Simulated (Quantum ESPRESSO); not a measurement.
# SmCu (Pm-3m) in Quantum ESPRESSO: equation of state

How stiff is SmCu in PBE, and what volume does it want? The cell is scaled to several volumes.

Everything below comes from runs of Quantum ESPRESSO 7.5. Logs are shortened: lines on timing, memory, paths and dates and some standing lists are left out, and cuts for length are marked.

**1. Starting point**

Symmetry: Pm-3m, No. 221, cubic system. The conventional cell has a = 3.522 Å, b = 3.522 Å, c = 3.522 Å, α = 90.00°, β = 90.00°, γ = 90.00°. Sm (site symmetry m-3m) is surrounded by 8 Cu at 3.05 Å. Cu (site symmetry m-3m) is surrounded by 8 Sm at 3.05 Å.

The cell comes from a database or a generator and needn't be the stable form of this composition.

**2. Single point, PBE, collinear spin, ferromagnetic start, 20.53 Å³/atom**

File pw.in:

```
&CONTROL
  calculation = 'scf'
  prefix = 'pwscf'
  outdir = './tmp'
  pseudo_dir = './pseudo'
  tprnfor = .true.
  tstress = .true.
  disk_io = 'nowf'
/
&SYSTEM
  ibrav = 0
  nat = 2
  ntyp = 2
  ecutwfc = 55
  ecutrho = 440
  nbnd = 24
  occupations = 'smearing'
  smearing = 'fd'
  degauss = 0.00367493
  nspin = 2
  starting_magnetization(1) = 0.3125
  starting_magnetization(2) = 0.0545
/
&ELECTRONS
  conv_thr = 4d-10
  electron_maxstep = 120
  mixing_beta = 0.3
/
ATOMIC_SPECIES
Sm   150.3600 Sm.paw.z_16.atompaw.wentzcovitch.v1.2.upf
Cu    63.5460 Cu.paw.z_11.ld1.psl.v1.0.0-low.upf
CELL_PARAMETERS angstrom
   3.4496863818    0.0000000000    0.0000000000
   0.0000000000    3.4496863818    0.0000000000
   0.0000000000    0.0000000000    3.4496863818
ATOMIC_POSITIONS crystal
Sm     0.5000000000    0.5000000000    0.5000000000
Cu     0.0000000000    0.0000000000    0.0000000000
K_POINTS automatic
8 8 8 0 0 0
```

Potentials or basis: SSSP 1.3 efficiency PBE.

Launch:

```console
$ OMP_NUM_THREADS=1 pw.x -in pw.in > pw.out
```

pw.out:

```text
This program is part of the open-source Quantum ESPRESSO suite
     for quantum simulation of materials; please cite
         "P. Giannozzi et al., J. Phys.:Condens. Matter 21 395502 (2009);
         "P. Giannozzi et al., J. Phys.:Condens. Matter 29 465901 (2017);
         "P. Giannozzi et al., J. Chem. Phys. 152 154105 (2020);
     in publications or presentations arising from this work. More details at

     file Sm.paw.z_16.atompaw.wentzcovitch.v1.2.upf: wavefunction(s)  6S 0P 5D 0D 4F 0F renormalized
     file Cu.paw.z_11.ld1.psl.v1.0.0-low.upf: wavefunction(s)  4S 3D renormalized
     Message from routine setup:
     using ibrav=0 with symmetry is DISCOURAGED, use correct ibrav instead

     G-vector sticks info
     --------------------
     sticks:   dense  smooth     PW     G-vecs:    dense   smooth      PW
     Sum        1481     749    233                43147    15275    2601

     Using Slab Decomposition

     bravais-lattice index     =            0
     lattice parameter (alat)  =       6.5190  a.u.
     unit-cell volume          =     277.0355 (a.u.)^3
     number of atoms/cell      =            2
     number of atomic types    =            2
     number of electrons       =        27.00
     number of Kohn-Sham states=           24
     kinetic-energy cutoff     =      55.0000  Ry
     charge density cutoff     =     440.0000  Ry
     scf convergence threshold =      4.0E-10
     mixing beta               =       0.3000
     number of iterations used =            8  plain     mixing
     Exchange-correlation= SLA  PW   PBX  PBC
                           (   1   4   3   4   0   0   0)

     celldm(1)=   6.518962  celldm(2)=   0.000000  celldm(3)=   0.000000
     celldm(4)=   0.000000  celldm(5)=   0.000000  celldm(6)=   0.000000

     crystal axes: (cart. coord. in units of alat)
               a(1) = (   1.000000   0.000000   0.000000 )
               a(2) = (   0.000000   1.000000   0.000000 )
               a(3) = (   0.000000   0.000000   1.000000 )

     reciprocal axes: (cart. coord. in units 2 pi/alat)
               b(1) = (  1.000000  0.000000  0.000000 )
               b(2) = (  0.000000  1.000000  0.000000 )
               b(3) = (  0.000000  0.000000  1.000000 )

     PseudoPot. # 1 for Sm read from file:
     Sm.paw.z_16.atompaw.wentzcovitch.v1.2.upf
     Pseudo is Projector augmented-wave + core cor, Zval = 16.0
     Generated using ATOMPAW code
     Shape of augmentation charge: BESSEL
     Using radial grid of 1107 points,  8 beta functions with:
                l(1) =   0
                l(2) =   0
                l(3) =   1
                l(4) =   1
                l(5) =   2
                l(6) =   2
                l(7) =   3
                l(8) =   3
     Q(r) pseudized with 0 coefficients

     PseudoPot. # 2 for Cu read from file:
     Cu.paw.z_11.ld1.psl.v1.0.0-low.upf
     Pseudo is Projector augmented-wave + core cor, Zval = 11.0
     Generated using &quot;atomic&quot; code by A. Dal Corso  v.6.3MaX
     Shape of augmentation charge: PSQ
     Using radial grid of 1199 points,  6 beta functions with:
                l(1) =   0
                l(2) =   0
                l(3) =   1
                l(4) =   1
                l(5) =   2
                l(6) =   2
     Q(r) pseudized with 0 coefficients

     atomic species   valence    mass     pseudopotential
     Sm               16.00   150.36000     Sm( 1.00)
     Cu               11.00    63.54600     Cu( 1.00)

     Starting magnetic structure
     atomic species   magnetization
     Sm              0.312
     Cu              0.054

     48 Sym. Ops., with inversion, found

   Cartesian axes

     site n.     atom                  positions (alat units)
         1        Sm     tau(   1) = (   0.5000000   0.5000000   0.5000000  )
         2        Cu     tau(   2) = (   0.0000000   0.0000000   0.0000000  )

     number of k points=    35  Fermi-Dirac smearing, width (Ry)=  0.0037
                       cart. coord. in units 2pi/alat
        k(    1) = (   0.0000000   0.0000000   0.0000000), wk =   0.0019531
        k(    2) = (   0.0000000   0.0000000   0.1250000), wk =   0.0117188
        k(    3) = (   0.0000000   0.0000000   0.2500000), wk =   0.0117188
        k(    4) = (   0.0000000   0.0000000   0.3750000), wk =   0.0117188
        k(    5) = (   0.0000000   0.0000000  -0.5000000), wk =   0.0058594
        k(    6) = (   0.0000000   0.1250000   0.1250000), wk =   0.0234375
[... 27 lines left out ...]
        k(   34) = (   0.3750000  -0.5000000  -0.5000000), wk =   0.0117188
        k(   35) = (  -0.5000000  -0.5000000  -0.5000000), wk =   0.0019531

     Dense  grid:    43147 G-vectors     FFT dimensions: (  45,  45,  45)

     Smooth grid:    15275 G-vectors     FFT dimensions: (  32,  32,  32)

     Generating pointlists ...
     new r_m :   0.3572 (alat units)  2.3288 (a.u.) for type    1
     new r_m :   0.3572 (alat units)  2.3288 (a.u.) for type    2

     Initial potential from superposition of free atoms

     starting charge      26.9942, renormalised to      27.0000
     Starting wfcs are   41 randomized atomic wfcs

     Self-consistent Calculation

     iteration #  1     ecut=    55.00 Ry     beta= 0.30
     Davidson diagonalization with overlap
     ethr =  1.00E-02,  avg # of iterations =  3.1

     total energy              =    -815.99599567 Ry
     estimated scf accuracy    <       3.01696875 Ry

     total magnetization       =     7.35 Bohr mag/cell
     absolute magnetization    =     7.35 Bohr mag/cell

     iteration #  2     ecut=    55.00 Ry     beta= 0.30
     Davidson diagonalization with overlap
     ethr =  1.00E-02,  avg # of iterations =  2.5

     total energy              =    -816.21511811 Ry
     estimated scf accuracy    <      17.93654531 Ry

     total magnetization       =     0.83 Bohr mag/cell
     absolute magnetization    =     0.84 Bohr mag/cell

     iteration #  3     ecut=    55.00 Ry     beta= 0.30
     Davidson diagonalization with overlap
     ethr =  1.00E-02,  avg # of iterations =  1.9

     total energy              =    -817.35323262 Ry
     estimated scf accuracy    <       0.54625248 Ry

     total magnetization       =     6.64 Bohr mag/cell
     absolute magnetization    =     6.64 Bohr mag/cell
[... 145 lines left out ...]
     total energy              =    -817.42070840 Ry
     estimated scf accuracy    <       0.00000001 Ry

     total magnetization       =     5.90 Bohr mag/cell
     absolute magnetization    =     5.91 Bohr mag/cell

     iteration # 19     ecut=    55.00 Ry     beta= 0.30
     Davidson diagonalization with overlap
     ethr =  4.49E-11,  avg # of iterations =  2.3

     total energy              =    -817.42070840 Ry
     estimated scf accuracy    <          3.1E-09 Ry

     total magnetization       =     5.90 Bohr mag/cell
     absolute magnetization    =     5.91 Bohr mag/cell

     iteration # 20     ecut=    55.00 Ry     beta= 0.30
     Davidson diagonalization with overlap
     ethr =  1.13E-11,  avg # of iterations =  2.4

     Magnetic moment per site  (integrated on atomic sphere of radius R)
     atom   1 (R=0.357)  charge= 13.6561  magn=  5.5495
     atom   2 (R=0.357)  charge= 10.5645  magn=  0.0615

     End of self-consistent calculation

 ------ SPIN UP ------------

          k = 0.0000 0.0000 0.0000 (  1935 PWs)   bands (ev):

   -26.5291  -5.7563  -5.7563  -5.7563   7.2527   9.7820   9.7820  10.6323
    10.6323  10.6323  13.0610  13.1028  13.1028  13.1028  13.4068  13.4068
    13.4068  14.0302  14.0302  19.4165  19.4165  19.4165  20.5194  20.5194

          k = 0.0000 0.0000 0.1250 (  1895 PWs)   bands (ev):

   -26.5197  -5.8970  -5.7449  -5.7449   7.5566   9.8352   9.8906  10.6233
    10.6233  10.6356  13.0547  13.0691  13.1204  13.1204  13.4060  13.4228
    13.4228  14.0134  14.1197  18.1818  18.1818  19.4201  19.7981  21.8635

          k = 0.0000 0.0000 0.2500 (  1923 PWs)   bands (ev):

   -26.4970  -6.2193  -5.7173  -5.7173   8.3715   9.9691  10.1347  10.6041
    10.6041  10.6431  12.9498  13.0890  13.1719  13.1719  13.4051  13.4631
    13.4631  13.9423  13.9675  16.8072  16.8072  19.2597  19.4288  23.6075

          k = 0.0000 0.0000 0.3750 (  1920 PWs)   bands (ev):

   -26.4740  -6.5205  -5.6894  -5.6894   9.4919  10.1122  10.3692  10.5896
    10.5896  10.6505  12.4967  13.1092  13.2421  13.2421  13.3051  13.4058
    13.5114  13.5114  13.9125  15.8517  15.8517  19.4378  20.2068  23.4652

          k = 0.0000 0.0000-0.5000 (  1888 PWs)   bands (ev):

   -26.4645  -6.6399  -5.6778  -5.6778  10.1747  10.2171  10.5851  10.5851
    10.6536  10.6966  11.5839  13.1177  13.1729  13.2790  13.2790  13.4069
    13.5382  13.5382  13.8863  15.4979  15.4979  19.4415  21.2722  23.0977
[... 153 lines left out ...]
   -26.3732  -6.4251  -6.4251  -5.9946   9.8171  10.2963  10.3703  10.3703
    10.9130  11.3938  12.6420  12.6420  12.8461  13.1294  13.1294  13.1478
    13.5971  13.7737  13.7737  16.7216  18.1860  20.0131  20.0131  21.3191

          k = 0.3750 0.3750 0.3750 (  1896 PWs)   bands (ev):

   -26.3697  -6.3066  -6.2891  -6.2891  10.2108  10.4439  10.4439  10.6826
    10.6826  10.9960  12.4357  12.4357  12.8330  13.1028  13.1028  13.1120
    13.5575  13.6820  13.6820  17.5311  18.6277  18.6277  19.1402  23.8918

          k = 0.3750 0.3750-0.5000 (  1892 PWs)   bands (ev):

   -26.3608  -6.4026  -6.2824  -6.2728  10.2971  10.3497  10.5228  10.6075
    10.7593  11.3153  12.1617  12.2107  12.7761  13.0968  13.0989  13.1125
    13.5725  13.6258  13.6508  17.1200  18.7266  19.0381  20.8143  22.1141

          k = 0.3750-0.5000-0.5000 (  1908 PWs)   bands (ev):

   -26.3519  -6.3846  -6.3846  -6.2612  10.4563  10.4563  10.4710  10.5340
    10.9171  11.4539  11.9504  11.9504  12.6530  13.0974  13.0974  13.1065
    13.5863  13.6049  13.6049  16.5090  18.9963  21.2527  21.2527  21.4064

          k =-0.5000-0.5000-0.5000 (  1904 PWs)   bands (ev):

   -26.3430  -6.3676  -6.3676  -6.3676  10.5294  10.5294  10.5294  10.9187
    10.9187  11.6193  11.6193  11.6193  12.3842  13.0957  13.0957  13.0957
    13.5818  13.5818  13.5818  15.8606  21.4432  21.4432  21.7725  21.7725

 ------ SPIN DOWN ----------

          k = 0.0000 0.0000 0.0000 (  1935 PWs)   bands (ev):

   -24.0138  -3.8253  -3.8253  -3.8253   7.7028   9.9388   9.9388  10.6466
    10.6466  10.6466  14.8155  14.8155  16.7693  16.7693  16.7693  16.9653
    16.9653  16.9653  17.3505  20.4911  20.4911  20.4911  21.3120  21.3120

          k = 0.0000 0.0000 0.1250 (  1895 PWs)   bands (ev):

   -24.0026  -3.9924  -3.8119  -3.8119   8.0198   9.9844  10.0396  10.6425
    10.6425  10.6542  14.8207  14.8897  16.7481  16.7820  16.7820  16.8308
    16.9396  16.9396  17.3488  19.2496  19.2496  20.5015  20.7349  22.6938

          k = 0.0000 0.0000 0.2500 (  1923 PWs)   bands (ev):

   -23.9755  -4.3703  -3.7794  -3.7794   8.8617  10.0980  10.2689  10.6350
    10.6350  10.6723  14.5398  14.8353  16.6907  16.7238  16.7328  16.7328
    16.8842  16.8842  17.3448  18.0819  18.0819  20.4368  20.5270  24.3846

          k = 0.0000 0.0000 0.3750 (  1920 PWs)   bands (ev):

   -23.9482  -4.7185  -3.7465  -3.7465   9.9907  10.2172  10.5322  10.6318
    10.6318  10.6905  13.2447  14.8531  16.4126  16.4126  16.6232  16.9055
    16.9055  16.9448  17.3407  17.5524  17.5524  20.5529  21.3919  24.1171

          k = 0.0000 0.0000-0.5000 (  1888 PWs)   bands (ev):

   -23.9368  -4.8554  -3.7327  -3.7327  10.2684  10.4265  10.6320  10.6320
    10.6981  11.3205  11.9779  14.8617  16.2170  16.2170  16.5917  16.9204
    16.9204  17.0468  17.3391  17.4461  17.4461  20.5639  22.4343  23.7604
[... 153 lines left out ...]
   -23.8290  -4.5860  -4.5860  -4.0922  10.0663  10.3769  10.4320  10.4320
    10.9524  11.6205  13.3835  13.3835  16.2527  16.8169  17.0536  17.0536
    17.0800  17.1175  17.1175  18.1837  19.3484  20.9414  20.9414  22.6367

          k = 0.3750 0.3750 0.3750 (  1896 PWs)   bands (ev):

   -23.8249  -4.4522  -4.4293  -4.4293  10.3172  10.5118  10.5118  10.7580
    10.7580  11.4278  12.9979  12.9979  15.9883  17.0164  17.0541  17.0541
    17.0918  17.0918  17.0924  18.9388  19.8509  19.8509  20.1258  24.9590

          k = 0.3750 0.3750-0.5000 (  1892 PWs)   bands (ev):

   -23.8143  -4.5589  -4.4218  -4.4094  10.4149  10.4184  10.5747  10.7091
    10.8467  11.6893  12.7109  12.7357  15.6523  17.0321  17.0494  17.0824
    17.0882  17.0981  17.1250  18.7731  19.9675  20.1431  21.7762  23.3307

          k = 0.3750-0.5000-0.5000 (  1908 PWs)   bands (ev):

   -23.8038  -4.5367  -4.5367  -4.3956  10.5184  10.5184  10.5286  10.6924
    10.9563  11.8336  12.4857  12.4857  15.1141  17.0534  17.0534  17.0627
    17.1039  17.1345  17.1345  18.5491  20.1966  22.2335  22.2335  22.7365

          k =-0.5000-0.5000-0.5000 (  1904 PWs)   bands (ev):

   -23.7933  -4.5161  -4.5161  -4.5161  10.5803  10.5803  10.5803  10.9579
    10.9579  12.1333  12.1333  12.1333  14.3579  17.0556  17.0556  17.0556
    17.1439  17.1439  17.1439  18.3711  22.7784  22.7784  22.7811  22.7811

     the Fermi energy is    13.5247 ev

!    total energy              =    -817.42070840 Ry
     total all-electron energy =     -3914.300474 Ry
     estimated scf accuracy    <          1.3E-10 Ry
     smearing contrib. (-TS)   =      -0.00434995 Ry
     internal energy E=F+TS    =    -817.41635845 Ry

     The total energy is F=E-TS. E is the sum of the following terms:
     one-electron contribution =     -78.58684562 Ry
     hartree contribution      =      70.83595799 Ry
     xc contribution           =     -63.48157001 Ry
     ewald contribution        =    -207.38616243 Ry
     one-center paw contrib.   =    -538.79773838 Ry

     total magnetization       =     5.90 Bohr mag/cell
     absolute magnetization    =     5.91 Bohr mag/cell

     convergence has been achieved in  20 iterations

     Forces acting on atoms (cartesian axes, Ry/au):

     atom    1 type  1   force =     0.00000000    0.00000000    0.00000000
     atom    2 type  2   force =     0.00000000    0.00000000    0.00000000

     Total force =     0.000000     Total SCF correction =     0.000000

     Computing stress (Cartesian axis) and pressure

          total   stress  (Ry/bohr**3)                   (kbar)     P=       70.35
   0.00047820   0.00000000   0.00000000           70.35        0.00        0.00
   0.00000000   0.00047820   0.00000000            0.00       70.35        0.00
   0.00000000   0.00000000   0.00047820            0.00        0.00       70.35

=------------------------------------------------------------------------------=
   JOB DONE.
=------------------------------------------------------------------------------=
```

It took 2.5 min on 1 thread of Arm Neoverse V1, shared host; peak memory 0.5 GiB.

What came out:

```
Free energy                                           : -11121.5753 eV
Pressure                                              : 7.0 GPa
Band gap on the k mesh                                : none (metal or under the smearing width)
Net moment                                            : 5.90 μB per cell
Absolute moment                                       : 5.91 μB per cell
Site moments                                          : Sm +5.55; Cu +0.06 μB
Valence electrons inside the program's atomic spheres : Sm 13.66; Cu 10.56
```

Caveat: the magnetic or orbital state may not be the lowest; spin-orbit coupling is left out, which moves the levels of the heavy elements; without U or exact exchange the f levels are misplaced, which can close gaps and shift moments and volumes.

**3. Single point, PBE, collinear spin, ferromagnetic start, 20.96 Å³/atom**

pw.in: that of step 2 with these lines changed.

```diff
@@ -32,5 +32,5 @@
 CELL_PARAMETERS angstrom
-   3.4496863818    0.0000000000    0.0000000000
-   0.0000000000    3.4496863818    0.0000000000
-   0.0000000000    0.0000000000    3.4496863818
+   3.4739807483    0.0000000000    0.0000000000
+   0.0000000000    3.4739807483    0.0000000000
+   0.0000000000    0.0000000000    3.4739807483
 ATOMIC_POSITIONS crystal
```

Potentials or basis: SSSP 1.3 efficiency PBE.

Launch:

```console
$ OMP_NUM_THREADS=1 pw.x -in pw.in > pw.out
```

Wall time 2.7 min (1 thread of Arm Neoverse V1, shared host); peak memory 0.51 GiB.

It converged, with:

```yaml
Free_energy: -11121.6104 eV
Pressure: 5.6 GPa
Band_gap_on_the_k_mesh: none (metal or under the smearing width)
Net_moment: 5.92 μB per cell
Absolute_moment: 5.93 μB per cell
Site_moments: Sm +5.56; Cu +0.06 μB
Valence_electrons_inside_the_program's_atomic_spheres: Sm 13.68; Cu 10.58
```

Caveat: the magnetic or orbital state may not be the lowest; spin-orbit coupling is left out, which moves the levels of the heavy elements; without U or exact exchange the f levels are misplaced, which can close gaps and shift moments and volumes.

**4. Single point, PBE, collinear spin, ferromagnetic start, 21.40 Å³/atom**

pw.in: that of step 3 with these lines changed.

```diff
@@ -32,5 +32,5 @@
 CELL_PARAMETERS angstrom
-   3.4739807483    0.0000000000    0.0000000000
-   0.0000000000    3.4739807483    0.0000000000
-   0.0000000000    0.0000000000    3.4739807483
+   3.4979399934    0.0000000000    0.0000000000
+   0.0000000000    3.4979399934    0.0000000000
+   0.0000000000    0.0000000000    3.4979399934
 ATOMIC_POSITIONS crystal
```

Launch:

```console
$ OMP_NUM_THREADS=1 pw.x -in pw.in > pw.out
```

Wall time 2.7 min (1 thread of Arm Neoverse V1, shared host); peak memory 0.52 GiB.

The run converged. Its results:

```yaml
Free_energy: -11121.6378 eV
Pressure: 4.2 GPa
Band_gap_on_the_k_mesh: none (metal or under the smearing width)
Net_moment: 5.95 μB per cell
Absolute_moment: 5.96 μB per cell
Site_moments: Sm +5.58; Cu +0.06 μB
Valence_electrons_inside_the_program's_atomic_spheres: Sm 13.71; Cu 10.59
```

Caveat: the magnetic or orbital state may not be the lowest; spin-orbit coupling is left out, which moves the levels of the heavy elements; without U or exact exchange the f levels are misplaced, which can close gaps and shift moments and volumes.

**5. Single point, PBE, collinear spin, ferromagnetic start, 21.84 Å³/atom**

pw.in: that of step 4 with these lines changed.

```diff
@@ -32,5 +32,5 @@
 CELL_PARAMETERS angstrom
-   3.4979399934    0.0000000000    0.0000000000
-   0.0000000000    3.4979399934    0.0000000000
-   0.0000000000    0.0000000000    3.4979399934
+   3.5215754400    0.0000000000    0.0000000000
+   0.0000000000    3.5215754400    0.0000000000
+   0.0000000000    0.0000000000    3.5215754400
 ATOMIC_POSITIONS crystal
```

Launch:

```console
$ OMP_NUM_THREADS=1 pw.x -in pw.in > pw.out
```

Wall time 2.8 min (1 thread of Arm Neoverse V1, shared host); peak memory 0.53 GiB.

It converged, with:

| Item | Value |
| --- | --- |
| Free energy | -11121.6582 eV |
| Pressure | 3.0 GPa |
| Band gap on the k mesh | none (metal or under the smearing width) |
| Net moment | 5.97 μB per cell |
| Absolute moment | 5.98 μB per cell |
| Site moments | Sm +5.59; Cu +0.07 μB |
| Valence electrons inside the program's atomic spheres | Sm 13.73; Cu 10.60 |

Caveat: the magnetic or orbital state may not be the lowest; spin-orbit coupling is left out, which moves the levels of the heavy elements; without U or exact exchange the f levels are misplaced, which can close gaps and shift moments and volumes.

[end of part 1 of 2]
